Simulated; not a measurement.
LDA, PBE, PBEsol and r²SCAN on SnSb

```yaml
crystal:
  lattice:
    - [0.00000, 3.06500, 3.06500]
    - [3.06500, 0.00000, 3.06500]
    - [3.06500, 3.06500, 0.00000]
  atoms:
    - { symbol: Sn, position: [0.00000, 0.00000, 0.00000] }
    - { symbol: Sb, position: [0.50000, 0.50000, 0.50000] }
```

Atoms are numbered in the order listed.

The conventional cell has a = 6.130 Å, b = 6.130 Å, c = 6.130 Å, α = 90.00°, β = 90.00°, γ = 90.00°. Sn (atom 1) is surrounded by 6 Sb at 3.06 Å. Sb (atom 2) is surrounded by 6 Sn at 3.06 Å.

The cell is COD entry 9008724, as deposited and not checked against the literature; nothing was relaxed.

Spin–orbit coupling is left out, though it moves levels of the heavy atoms by tenths of an eV or more.

One fixed cell is solved with several functionals by full-potential LAPW, scalar-relativistically. A positive pressure means that the functional wants a larger cell.

Numerical set-up: a Γ-centred 10×10×10 k mesh, Fermi–Dirac smearing of 0.05 eV, basis error target 1 meV/atom, no spin polarisation.

Problem. Order the settings by the pressure that they give at this fixed cell, lowest first.
A. PBEsol
B. LDA
C. r²SCAN
D. PBE

Solution. B (-2.42 GPa), A (-1.09 GPa), C (0.28 GPa), D (1.68 GPa).

```json
{"setting": "PBE", "P (GPa)": "1.68", "lowest level at Γ above −25 eV, from the valence-band top or, without a gap, the Fermi level (eV)": "-21.41"}
{"setting": "LDA", "P (GPa)": "-2.42", "lowest level at Γ above −25 eV, from the valence-band top or, without a gap, the Fermi level (eV)": "-21.26"}
{"setting": "PBEsol", "P (GPa)": "-1.09", "lowest level at Γ above −25 eV, from the valence-band top or, without a gap, the Fermi level (eV)": "-21.31"}
{"setting": "r²SCAN", "P (GPa)": "0.28", "lowest level at Γ above −25 eV, from the valence-band top or, without a gap, the Fermi level (eV)": "-22.19"}
```

Cost: 4 timed runs behind this (inputs of 2 atoms) took 17 to 20 s of wall time each, on one thread (processor not recorded). The program was a development build.
